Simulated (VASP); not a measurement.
The system is Sc2ZnS4.

```
Sc Zn S
1.0
     0.00000    5.25020    5.25020
     5.25020    0.00000    5.25020
     5.25020    5.25020    0.00000
Sc Zn S
4 2 8
Direct
  0.12500 0.62500 0.62500
  0.62500 0.12500 0.62500
  0.62500 0.62500 0.12500
  0.62500 0.62500 0.62500
  0.25000 0.25000 0.25000
  0.00000 0.00000 0.00000
  0.86183 0.37939 0.37939
  0.37939 0.86183 0.37939
  0.37939 0.37939 0.86183
  0.37939 0.37939 0.37939
  0.38817 0.87061 0.87061
  0.87061 0.38817 0.87061
  0.87061 0.87061 0.38817
  0.87061 0.87061 0.87061
```

The cell is a database's computed one.

Base run:

```yaml
Program: VASP 6.6.1
Functional: PBE
Potentials_or_basis: VASP PAW PBE potentials, release 64 (Sc_sv, Zn, S)
Cutoff: 520 eV
k_mesh: 5 × 5 × 5
Occupations: fermi-dirac, width 0.02 eV
Spin: no spin polarisation
```

Its results: band gap on the k mesh 0.54 eV, direct; pressure 0.9 GPa; largest force 0.112 eV/Å.

**Question.** The run is repeated on the same cell with these changes: functional from PBE to PBEsol; further incar settings from ALGO = Fast; EDIFF = 1e-08; NBANDS = 71 to ALGO = Normal; EDIFF = 1e-08; NBANDS = 71. What comes out?

**Answer.** Band gap on the k mesh 0.43 eV, direct; pressure -2.3 GPa; largest force 0.112 eV/Å.

Caveats: an odd mesh through Γ misses points on the zone boundary, where band edges often lie; the PAW data sets were made with another functional, which shifts forces and pressure a little (some runs).

Of two timed runs behind this (inputs of 14 atoms), the shorter took 7.9 min of wall time and the longer 14 min, on one MPI rank of Intel Xeon Platinum 8488C (Sapphire Rapids). Launch command: `mpirun -np 1 vasp_std > vasp.out`. The hosts were shared with other jobs.
